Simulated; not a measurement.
Molecular dynamics on a 1×1×2 supercell (14 atoms) of Nb2O5 (C2/m), relaxed with r2SCAN. Forces come from r2SCAN in a plane-wave code: a Nosé-Hoover thermostat at fixed volume, 600 K, steps of 2 fs. Classical nuclei, no spin polarisation; a few dozen steps show the first response, not equilibrium.

```yaml
crystal:
  lattice:
    - [6.4472969612, -1.9119269692, 0.0076665188]
    - [6.4472969612, 1.9119269692, 0.0076665188]
    - [-0.1071439109, 0.0, 7.9645129609]
  atoms:
    - { symbol: Nb, position: [0.8536493364, 0.8536493364, 0.4667428351] }
    - { symbol: Nb, position: [0.1463506636, 0.1463506636, 0.0332571649] }
    - { symbol: O, position: [0.8512226917, 0.8512226917, 0.2439680555] }
    - { symbol: O, position: [0.1487773083, 0.1487773083, 0.2560319445] }
    - { symbol: O, position: [0.0, 0.0, 0.0] }
    - { symbol: O, position: [0.6847881185, 0.6847881185, 0.0019964724] }
    - { symbol: O, position: [0.3152118815, 0.3152118815, 0.4980035276] }
    - { symbol: Nb, position: [0.8536493364, 0.8536493364, 0.9667428351] }
    - { symbol: Nb, position: [0.1463506636, 0.1463506636, 0.5332571649] }
    - { symbol: O, position: [0.8512226917, 0.8512226917, 0.7439680555] }
    - { symbol: O, position: [0.1487773083, 0.1487773083, 0.7560319445] }
    - { symbol: O, position: [0.0, 0.0, 0.5] }
    - { symbol: O, position: [0.6847881185, 0.6847881185, 0.5019964724] }
    - { symbol: O, position: [0.3152118815, 0.3152118815, 0.9980035276] }
kpoints:
  mp_grid: { grid: [4, 4, 2] }
hamiltonian:
  xc: r2scan
scf:
  occupations: { method: fermi_dirac, width: 0.052 }
md:
  ensemble: nvt_nose_hoover
  temperature: 600
  timestep: 2.0
  n_steps: 30
  initial_velocities: maxwell_boltzmann
  seed: 837
```

Command: `dft run input.yaml --threads 4 --pin off --max-ram 4608MiB --backend cpu --events-out ev --progress --plain --runs-dir out`. It ended after 7.6 min on 4 threads of Arm Neoverse N1, with other jobs on the host, load about 1.0 per core; peak host memory 1.3 GiB.

```
step  t (fs)  T (K)  free energy F from step 0 (meV/atom)  kinetic energy (meV/atom)  largest force (eV/Å)
   0       0    600                                   0.0                       72.0                  0.03
   1       2    581                                   2.3                       69.8                  0.86
   2       4    532                                   8.3                       63.9                  1.60
   3       6    467                                  16.2                       56.1                  2.21
   4       8    402                                  24.2                       48.2                  2.69
   5      10    348                                  30.7                       41.8                  3.05
   6      12    312                                  35.1                       37.4                  3.29
   7      14    291                                  37.6                       35.0                  3.39
   8      16    282                                  38.7                       33.9                  3.37
   9      18    277                                  39.3                       33.3                  3.22
  10      20    271                                  40.1                       32.6                  2.94
  11      22    261                                  41.4                       31.3                  2.59
  12      24    248                                  43.1                       29.8                  2.19
  13      26    237                                  44.5                       28.5                  1.96
  14      28    234                                  45.1                       28.1                  2.35
  15      30    241                                  44.4                       28.9                  2.52
  16      32    256                                  42.7                       30.7                  2.40
  17      34    272                                  40.9                       32.6                  2.06
  18      36    280                                  40.1                       33.6                  1.60
  19      38    278                                  40.6                       33.4                  1.55
  20      40    269                                  42.0                       32.3                  1.93
```

The temperature starts at 600 K, is lowest at step 14 (234 K, 28 fs) and ends at 269 K. The thermostat hasn't had time to restore it. The atoms start on their lattice sites with kinetic energy alone, so much of it first passes into potential energy. By the last step the atoms have moved 0.12 Å in the root mean square, the drift of the whole cell taken out, 0.18 Å at most. The job's limit cut the run after 20 of 30 steps.

Positions (Å) and forces (eV/Å) at step 20:
```
Nb  10.992  -0.037   3.725    -0.216   0.196   1.554
Nb   1.831   0.158   0.210     0.104  -1.517  -0.361
O   10.887   0.055   1.998     0.228  -0.267  -1.461
O    1.979  -0.007   1.942    -0.152   0.016   1.927
O   -0.010   0.130   0.061    -1.200  -0.233  -0.228
O    8.801   0.036  -0.034     0.134   0.513  -0.063
O    4.023   0.008   3.854    -0.252  -0.823   0.731
Nb  10.830  -0.067   7.783     0.972   0.145  -0.935
Nb   1.887  -0.038   4.244    -0.550  -0.239  -0.245
O   10.940  -0.016   6.008    -0.198  -0.084  -0.136
O    2.019   0.017   6.010    -0.556  -0.265  -0.486
O   -0.060  -0.164   3.990     1.364   0.239   0.061
O    8.782  -0.065   4.071     0.054   0.801  -0.402
O    3.934  -0.084   7.993     0.268   1.515   0.046
```
